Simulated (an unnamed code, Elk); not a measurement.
ZrS: near-edge spectrum at the S L2,3 edge

```
CELL_PARAMETERS angstrom
0.00000 2.62500 2.62500
2.62500 0.00000 2.62500
2.62500 2.62500 0.00000
ATOMIC_POSITIONS crystal
Zr 0.00000 0.00000 0.00000
S 0.50000 0.50000 0.50000
```

Atom numbers follow the list: Zr1, S2.

The conventional cell has a = 5.250 Å, b = 5.250 Å, c = 5.250 Å, α = 90.00°, β = 90.00°, γ = 90.00°. Zr (atom 1) has 6 S at 2.62 Å as nearest neighbours. S (atom 2) has 6 Zr at 2.62 Å as nearest neighbours.

The cell is COD entry 9008781, as deposited and not checked against the literature; nothing was relaxed. It differs from other determinations.

Level of theory: DFT, PBE, all-electron APW+lo, Dirac cores, scalar-relativistic bands with second-variational spin-orbit coupling in Elk 11.2.3 with local patches.

The runs use a Γ-centred 9×9×9 k mesh, Fermi–Dirac smearing of 0.272 eV, R·Kmax = 8 on the mean sphere radius, lmax = 10, no spin polarisation; Elk's stock basis has no local orbital for empty d or f shells, so empty levels can lie too high; the unnamed code's LAPW agrees with Elk's plain run of this crystal in finding no gap (where the two part, Elk's levels and gaps are left out); second-variational spin–orbit splittings of p shells run somewhat low.

The S 2p shell is put among the bands by a local orbital, and Im ε is summed over dipole transitions between independent particles: no core hole and no many-body shifts, Lorentzian width 0.27 eV, then smoothed by a Gaussian of σ = 0.45 eV. The mean is that of the xx, yy and zz components. Energies count from the threshold (the core level to the lowest empty state), 152 eV on the Kohn–Sham scale; measured edges lie higher. Transitions from the deeper spin–orbit partner start 1.3 eV higher, and overlap the range shown. Heights depend on the basis, and the smearing of the occupations adds weight just under the threshold. Peak positions grow less certain, by 1 to 2 eV, past some 12 eV over an onset, and fine ripples come from the finite k mesh.

Intensity scaled to 100 at the maximum of the mean:

```json
{"E − threshold (eV)": "-1.5", "mean": "6"}
{"E − threshold (eV)": "-0.8", "mean": "10"}
{"E − threshold (eV)": "-0.1", "mean": "21"}
{"E − threshold (eV)": "0.6", "mean": "37"}
{"E − threshold (eV)": "1.3", "mean": "54"}
{"E − threshold (eV)": "2.1", "mean": "70"}
{"E − threshold (eV)": "2.8", "mean": "89"}
{"E − threshold (eV)": "3.5", "mean": "98"}
{"E − threshold (eV)": "4.2", "mean": "88"}
{"E − threshold (eV)": "4.9", "mean": "75"}
{"E − threshold (eV)": "5.6", "mean": "63"}
{"E − threshold (eV)": "6.3", "mean": "53"}
{"E − threshold (eV)": "7.0", "mean": "58"}
{"E − threshold (eV)": "7.8", "mean": "62"}
{"E − threshold (eV)": "8.5", "mean": "69"}
{"E − threshold (eV)": "9.2", "mean": "70"}
{"E − threshold (eV)": "9.9", "mean": "65"}
{"E − threshold (eV)": "10.6", "mean": "60"}
{"E − threshold (eV)": "11.3", "mean": "60"}
{"E − threshold (eV)": "12.0", "mean": "78"}
{"E − threshold (eV)": "12.7", "mean": "92"}
{"E − threshold (eV)": "13.4", "mean": "98"}
{"E − threshold (eV)": "14.2", "mean": "93"}
{"E − threshold (eV)": "14.9", "mean": "77"}
{"E − threshold (eV)": "15.6", "mean": "72"}
{"E − threshold (eV)": "16.3", "mean": "72"}
{"E − threshold (eV)": "17.0", "mean": "72"}
{"E − threshold (eV)": "17.7", "mean": "70"}
```

List the distinct peaks of the mean spectrum (prominence of 5 units or more within this range), on the full energy grid.

3.4 eV (98), 8.8 eV (71), 13.7 eV (100).

Wall times with 2 atoms in the input: unnamed code, 9.5 s, on one thread (processor not recorded). The unnamed code was a development build.
